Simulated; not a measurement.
# ZrO2 (P2_1/c): band structure with RPBE

Aim: the band structure of ZrO2 with RPBE.

Program: an electronic-structure code. These are calculated values, not measurements. Logs are shortened: lines on timing, memory, paths and dates and some standing lists are left out, and cuts for length are marked.

**What was measured.**

“The Role of Oxygen Vacancies in Phase Transition and the Optical Absorption Properties within Nanocrystalline ZrO2”, 2024, pmc:11173411 quotes, for a bulk crystal of ZrO2: band gap 5.83 eV (direct).

The runs below are set against these values where they give the same quantity.

## (1) Starting point

It takes space group P2_1/c (No. 14, monoclinic). The conventional cell has a = 5.149 Å, b = 5.202 Å, c = 5.323 Å, α = 90.00°, β = 99.16°, γ = 90.00°. Around Zr (site symmetry 1) lie 7 O at 2.05 to 2.27 Å. O (site symmetry 1) has 3 Zr at 2.05 to 2.16 Å as nearest neighbours. O (site symmetry 1) is surrounded by 4 Zr at 2.15 to 2.27 Å.

## (2) Band structure, RPBE

File input.yaml:

```yaml
crystal:
  lattice:
    - [5.1487, 0.0, 0.0]
    - [0.0, 5.2023, 0.0]
    - [-0.8477618041, 0.0, 5.2551587544]
  atoms:
    - { symbol: Zr, position: [0.2762, 0.4603, 0.709] }
    - { symbol: Zr, position: [0.7238, 0.9603, 0.791] }
    - { symbol: Zr, position: [0.7238, 0.5397, 0.291] }
    - { symbol: Zr, position: [0.2762, 0.0397, 0.209] }
    - { symbol: O, position: [0.0694, 0.1685, 0.8463] }
    - { symbol: O, position: [0.9306, 0.6685, 0.6537] }
    - { symbol: O, position: [0.9306, 0.8315, 0.1537] }
    - { symbol: O, position: [0.0694, 0.3315, 0.3463] }
    - { symbol: O, position: [0.449, 0.7441, 0.9792] }
    - { symbol: O, position: [0.551, 0.2441, 0.5208] }
    - { symbol: O, position: [0.551, 0.2559, 0.0208] }
    - { symbol: O, position: [0.449, 0.7559, 0.4792] }
hamiltonian:
  xc: rpbe
  pseudopotentials: { kind: paw }
kpoints:
  mp_grid: { grid: [5, 5, 5] }
  band_path:
    path:
      - [[0.0, 0.0, 0.0], [0.0, 0.0, 0.5], [-0.433986103, 0.0, 0.5714582014], [-0.5, 0.0, 0.5], [-0.5, 0.5, 0.5], [-0.566013897, 0.5, 0.4285417986], [-0.5, 0.5, 0.0], [-0.5, 0.0, 0.0], [-0.566013897, 0.0, 0.4285417986]]
      - [[-0.433986103, 0.5, 0.5714582014], [0.0, 0.5, 0.5], [0.0, 0.5, 0.0]]
      - [[0.0, 0.0, 0.5], [0.0, 0.5, 0.5]]
    npoints: 10
scf:
  occupations: { method: fermi_dirac, width: 0.05 }
  n_extra_bands: 30
output:
  forces: true
  stress: true
  eigenvalues: true
  fatbands: false
```

Potentials or basis: built-in PAW.

Run with:

```
$ dft run input.yaml --threads 4 --pin off --max-ram 11264MiB --backend cpu --events-out ev --progress --plain --runs-dir out
```

Output:

```text
Warning: RAYON_NUM_THREADS=4 ignored (pool sized by the plan → 4); use --threads N
scf.n_extra_bands = 30 over 48 filled bands (N_el = 96.0): the run solves 78 bands
Engine: dft, x86_64-unknown-linux-gnu
Pseudopotentials: kind: paw
Pseudopotential: Zr, paw, valence charge 12, recommended cutoff 420 eV (normal), Zr.paw
Pseudopotential: O, paw, valence charge 6, recommended cutoff 420 eV (normal), O.paw
Functional definition: RPBE
  parameter kappa = 0.804
  parameter beta = 0.06672455060314922
  exchange = rpbe_x(kappa = kappa, mu = beta*pi^2/3)
  correlation = pbe_c(beta = beta)
Crystal: 12 atoms, lattice volume = 140.760 Å³
Basis set: ecut = 420 eV, 2755 PW (Γ), exchange–correlation on 72×72×72 points (8 copies of the dense FFT grid, shifted against one another)
Bands: 78, of which v1, the nominal top of the filled ones, is band 48 counted from 1 (47 counted from 0)
Symmetry: 4 space group operations
Space group: P21/c (ITA 14), of the structure as read, at distance tolerance 5.2e-5 Å
k-points: 39 of 125
Non-local potential: Zr, projectors of the file, l = 0: 3, l = 1: 2, l = 2: 2, l = 3: 2
Non-local potential: O, projectors of the file, l = 0: 2, l = 1: 2, l = 2: 1
PAW form: soft (Blöchl's): semilocal exchange-correlation on the pseudo side does not see the compensation charge
PAW frozen core: Zr, regenerated for the run's functional, and the local potential with it (the file was generated under x = pbe(κ = 0.804, μ = 0.2195149727645171), c = pbe(β = 0.06672455060314922))
PAW frozen core: O, regenerated for the run's functional, and the local potential with it (the file was generated under x = pbe(κ = 0.804, μ = 0.2195149727645171), c = pbe(β = 0.06672455060314922))
PAW one-centre angular grid: Zr, 590 points (default); XC on 64 Gauss nodes
PAW one-centre angular grid: O, 110 points (default); XC on 64 Gauss nodes
Initial density: superposition of atomic densities (neutral atoms: chi_scale 0, normalization atom), corrected by the library's trained network
Initial wavefunctions: pseudopotential atomic-orbital guess
Functional: x = rpbe, c = pbe(β = 0.06672455060314922)
SCF iter   1: F=—  HF=-21336.804818 eV  |F-HF|=—  |Δ(HF+E_count)|=         —  Δρ=4.47e-3  dr2=1.41e-2  ethr=1.77e-3  ⟨swp⟩=5.0  Hψ=12170  notcnv=0  defer=461
preconditioner: auto → Resta (q_TF=auto, 2.560 Å⁻¹)  ε∞=3.1  [insulator: Δε(μ)=3.785 eV  Ē_g=20.105 eV  σ=0.050 eV  W_gap=1.00  n_scr=34 (ndim 8)  ℏωp=29.4 eV  f_vac=0.028  D(μ)=0.00/eV (n_scr^D=0)  ε∞_Penn≈3.1]
SCF iter   2: F=—  HF=-21336.806290 eV  |F-HF|=—  |Δ(HF+E_count)|=   1.47e-3  Δρ=2.47e-3  dr2=2.98e-3  ethr=1.47e-5  ⟨swp⟩=2.7  Hψ=5283  notcnv=0  defer=606
SCF iter   3: F=—  HF=-21336.807743 eV  |F-HF|=—  |Δ(HF+E_count)|=   1.45e-3  Δρ=1.08e-3  dr2=1.07e-3  ethr=3.10e-6  ⟨swp⟩=2.0  Hψ=3027  notcnv=0  defer=606
SCF iter   4: F=—  HF=-21336.808111 eV  |F-HF|=—  |Δ(HF+E_count)|=   3.68e-4  Δρ=1.64e-4  dr2=3.67e-5  ethr=1.12e-6  ⟨swp⟩=2.0  Hψ=3198  notcnv=0  defer=606
SCF iter   5: F=—  HF=-21336.808122 eV  |F-HF|=—  |Δ(HF+E_count)|=   1.16e-5  Δρ=1.23e-4  dr2=1.72e-5  ethr=3.83e-8  ⟨swp⟩=2.0  Hψ=3354  notcnv=0  defer=606
SCF iter   6: F=—  HF=-21336.808129 eV  |F-HF|=—  |Δ(HF+E_count)|=   6.50e-6  Δρ=2.64e-5  dr2=8.79e-7  ethr=1.79e-8  ⟨swp⟩=2.0  Hψ=3354  notcnv=0  defer=606
SCF iter   7: F=-21336.808131 eV  HF=-21336.808131 eV  |F-HF|=2.04e-7  |Δ(HF+E_count)|=   1.95e-6  Δρ=7.04e-6  dr2=5.45e-8  ethr=1.04e-10  ⟨swp⟩=9.4  Hψ=16296  notcnv=0
SCF 1 converged in 7 iterations: F = -21336.808131 eV  dr2 = 5.45e-8
NSCF: frozen V_eff on 113 k-points
SCF converged after 7 iterations
Free energy (F): -21336.808131 eV
Harris-Foulkes:  -21336.808131 eV  (|F-HF|=2.04e-7)
Internal energy: -21336.808131 eV  (E = F + TS)
E sigma→0 (E₀):  -21336.808131 eV
Fermi energy:    12.539727 eV
--- Per-component energies (eV) ---
  E_band       = -351.844678
  E_kinetic    = 2756.494440
  E_local      = -5077.937700  (includes V_loc(G=0)·N_el)
  E_nonlocal   = 675.303989
  E_hartree    = 1710.178926
  E_xc         = -1252.393034
  E_vxc        = -1533.159057  (∫ρ·V_xc dr)
  E_paw        = -13112.806496  (= ΣΔE_a)
  E_vpaw       = -592.920770  (= ΣTr[D̂ρ^β])
  E_aug_tail   = 0.019755  (compensation charges beyond the density's cutoff)
  E_ewald      = -7035.190292
  E_core_change = -0.477720  (= ΣΔE_core)
  E_smearing   = -0.000000  (= −TS)
  E_closure    = 0.000000  (closes the sum)
  Σ components = -21336.808131   (vs F -21336.808131, Δ=0.00e0)
--- Forces (eV/Å), atoms counted from 1 ---
  atom   1  Zr     0.00159920    -0.11124811     0.10351688
  atom   2  Zr    -0.00159920    -0.11124811    -0.10351688
  atom   3  Zr    -0.00159920     0.11124811    -0.10351688
  atom   4  Zr     0.00159920     0.11124811     0.10351688
  atom   5  O     -0.05607447     0.01748082    -0.10770759
  atom   6  O      0.05607447     0.01748082     0.10770759
  atom   7  O      0.05607447    -0.01748082     0.10770759
  atom   8  O     -0.05607447    -0.01748082    -0.10770759
  atom   9  O     -0.06336697    -0.11753910    -0.03651114
  atom  10  O      0.06336697    -0.11753910     0.03651114
  atom  11  O      0.06336697     0.11753910     0.03651114
  atom  12  O     -0.06336697     0.11753910    -0.03651114
  max |Σ_I F_I| component: 1.39e-17 eV/Å
--- Stress (GPa, compression-positive) ---
        9.075656       0.000000      -0.165143
        0.000000       9.634022       0.000000
       -0.165144       0.000000       8.962580
  P = ⅓ Tr σ = 9.2241 GPa (92.241 kbar)
--- Band table (eV; the first three rows and the last of 39) ---
  k-point 0: bands = ["-36.9213", "-36.8599", "-36.8517", "-36.8516", "-15.5633", "-15.5044", "-15.4963", "-15.1577", "-15.0733", "-15.0143", "-14.9578", "-14.9266", "-14.8870", "-14.8570", "-14.8135", "-14.7370", "-7.0301", "-6.0745", "-5.9132", "-5.8214", "-5.2544", "-5.1783", "-4.9655", "-4.8618", "5.6860", "5.6976", "6.1105", "6.2658", "6.2845", "6.6263", "7.4502", "7.6011", "7.8917", "8.0836", "8.1309", "8.1989", "8.7903", "8.8318", "8.8797", "8.9310", "9.0333", "9.4717", "9.5683", "9.8592", "10.0727", "10.1702", "10.4525", "10.6625", "14.7683", "15.0778", "15.3720", "15.6323", "15.7079", "16.1094", "16.1958", "16.4906", "16.5544", "17.0578", "17.1984", "17.2270", "17.5785", "17.6295", "17.9794", "18.7493", "18.7783", "19.0666", "19.7881", "19.9902", "20.4159", "22.9255", "23.1771", "23.2759", "24.1165", "24.3242", "25.2532", "25.3598", "25.6340", "25.8586"]
  k-point 1: bands = ["-36.9154", "-36.8651", "-36.8523", "-36.8518", "-15.5265", "-15.4689", "-15.4387", "-15.1983", "-15.1302", "-14.9831", "-14.9558", "-14.9477", "-14.8926", "-14.8553", "-14.8225", "-14.7964", "-6.8745", "-6.0284", "-5.8965", "-5.7986", "-5.3071", "-5.2413", "-5.0513", "-4.9051", "5.7801", "5.8838", "6.1975", "6.3639", "6.5308", "6.7600", "7.3212", "7.5665", "7.7229", "7.9751", "8.1178", "8.3227", "8.4659", "8.7088", "8.7723", "9.0520", "9.1396", "9.2855", "9.4876", "9.8498", "9.9949", "10.1246", "10.3324", "10.5112", "14.8136", "15.0825", "15.1840", "15.5903", "15.9400", "16.1207", "16.3839", "16.4650", "16.6931", "16.8135", "17.2186", "17.5944", "17.6741", "17.9161", "18.0052", "18.7070", "18.7437", "19.1507", "19.5817", "20.0365", "20.3169", "21.9952", "23.3400", "23.6027", "24.3543", "24.4132", "25.0521", "25.6424", "25.8845", "25.9983"]
  k-point 2: bands = ["-36.8997", "-36.8804", "-36.8524", "-36.8521", "-15.4228", "-15.3827", "-15.3205", "-15.2684", "-15.2388", "-15.0668", "-14.9384", "-14.9274", "-14.9166", "-14.8873", "-14.8490", "-14.8421", "-6.4758", "-6.0185", "-5.9213", "-5.8580", "-5.3311", "-5.2299", "-5.2242", "-5.0496", "6.0426", "6.2650", "6.3907", "6.5826", "7.0251", "7.0483", "7.2028", "7.2473", "7.3461", "7.9314", "7.9687", "8.0913", "8.2203", "8.5611", "8.6231", "9.0508", "9.0898", "9.3043", "9.3675", "9.7803", "9.9551", "10.0124", "10.1536", "10.2707", "14.9138", "15.0432", "15.1747", "15.3413", "16.1454", "16.1534", "16.5914", "16.6517", "16.7011", "16.7407", "17.3353", "17.5340", "18.1824", "18.2857", "18.3560", "18.6424", "18.6785", "19.1010", "19.5725", "20.0588", "20.1874", "20.7123", "23.6030", "24.0168", "24.2840", "24.7762", "24.9144", "25.4539", "26.0731", "26.3544"]
  k-point 38: bands = ["-36.8895", "-36.8794", "-36.8594", "-36.8560", "-15.4993", "-15.4648", "-15.3946", "-15.3286", "-15.1292", "-15.0289", "-14.9557", "-14.9184", "-14.8703", "-14.8517", "-14.8180", "-14.7952", "-6.3969", "-6.1702", "-5.9277", "-5.8779", "-5.3300", "-5.2938", "-5.0509", "-5.0302", "6.2127", "6.3571", "6.5753", "6.6007", "6.7345", "6.9664", "7.1220", "7.1665", "7.5695", "7.9110", "8.0550", "8.3621", "8.4120", "8.4773", "8.8254", "9.0624", "9.1353", "9.3898", "9.4675", "9.4906", "9.7415", "9.8063", "9.9172", "10.0355", "14.8784", "15.0057", "15.2627", "15.4892", "15.9472", "16.0122", "16.1205", "16.2531", "16.4926", "16.6898", "17.2585", "17.5276", "17.8233", "17.9002", "18.5728", "19.0217", "19.2514", "19.4512", "19.8333", "20.0121", "20.9918", "21.6722", "22.0499", "22.4649", "23.7747", "24.0226", "24.6782", "25.0691", "26.7595", "26.9540"]
```

Run time: 5.5 s. Hardware: 4 threads of AMD EPYC 9R45 (Zen 5), shared host; peak memory 0.96 GiB.

What came out:

| Item | Value |
| --- | --- |
| Free energy | -21336.8081 eV |
| Pressure | 9.2 GPa |
| Largest force | 0.152 eV/Å |
| Band gap on the k mesh | 3.75 eV, indirect (least direct gap 3.80 eV) |
| Band gap along the path | 3.73 eV, indirect (least direct gap 3.78 eV) |

Forces on the atoms (eV/Å):
```
Zr   0.002 -0.111  0.104
Zr  -0.002 -0.111 -0.104
Zr  -0.002  0.111 -0.104
Zr   0.002  0.111  0.104
O   -0.056  0.017 -0.108
O    0.056  0.017  0.108
O    0.056 -0.017  0.108
O   -0.056 -0.017 -0.108
O   -0.063 -0.118 -0.037
O    0.063 -0.118  0.037
O    0.063  0.118  0.037
O   -0.063  0.118 -0.037
```

Levels at the corners of the path, in eV from the valence-band top:
```
point  band 46  band 47  band 48  band 49  band 50  band 51
    Γ    -0.49    -0.21     0.00     4.11     4.42     4.71
    Y    -0.75    -0.45    -0.45     4.32     4.32     4.58
    H    -0.71    -0.61    -0.33     3.85     4.01     4.88
    C    -0.91    -0.47    -0.47     3.92     3.92     4.94
    E    -0.99    -0.68    -0.68     4.17     4.17     4.68
   M1    -0.98    -0.67    -0.67     4.18     4.18     4.70
    A    -0.92    -0.56    -0.56     4.35     4.35     4.67
    X    -0.54    -0.41    -0.07     3.73     4.59     4.63
   H1    -0.71    -0.61    -0.33     3.85     4.01     4.88
    M    -0.98    -0.67    -0.67     4.18     4.18     4.70
    D    -0.87    -0.64    -0.64     4.41     4.41     4.58
    Z    -0.81    -0.42    -0.42     4.57     4.57     4.93
    Y    -0.75    -0.45    -0.45     4.32     4.32     4.58
    D    -0.87    -0.64    -0.64     4.41     4.41     4.58
```

Caveat: the pressure holds a Pulay correction of +0.6 GPa for the finite cutoff; the PAW data sets come from PBE, with cores solved anew for the run's functional, which leaves a small shift of forces and pressure.

## (3) Against experiment

Step 2. Measured gap of ZrO2: 5.83 eV (direct; quoted in “The Role of Oxygen Vacancies in Phase Transition and the Optical Absorption Properties within Nanocrystalline ZrO2”, 2024, pmc:11173411). This calculation gives 3.73 eV (-2.10 eV). Spin-orbit coupling on Zr is left out. The value is that of RPBE, without temperature or zero-point motion. Semilocal functionals fall short of measured gaps as a rule.
